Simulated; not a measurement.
**Ta: the effect of functional**

The system is Ta.

```
CELL_PARAMETERS angstrom
2.88091 0.00000 0.00000
-1.44045 2.49494 0.00000
0.00000 0.00000 5.13160
ATOMIC_POSITIONS crystal
Ta 0.33333 0.66667 0.25000
Ta 0.66667 0.33333 0.75000
```

This isn't the form of Ta at room conditions, which is bcc.

The cell isn't the ideal one: volume scaled by 0.98.

Alike in all runs:

* Program: an electronic-structure code
* Task: single point
* Potentials or basis: all-electron LAPW, scalar-relativistic
* Cutoff: 257 eV (chosen from the basis error)
* Basis error allowed: 0.001 eV/atom
* k mesh: 11 × 11 × 5
* Occupations: fermi-dirac, width 0.05 eV
* Spin: no spin polarisation

```csv
functional,pressure (GPa)
LDA,?
PBEsol,-3.7
r2SCAN,0.2
```

Q: What does the run with functional LDA give?

A: Pressure -8.5 GPa.

Timing: 3 timed runs behind this (inputs of 2 atoms) took 89 s to 1.7 min of wall time each, on one thread of Intel Xeon at 2.5 GHz (Skylake/Cascade Lake). The hosts were shared with other jobs. The program was a development build.
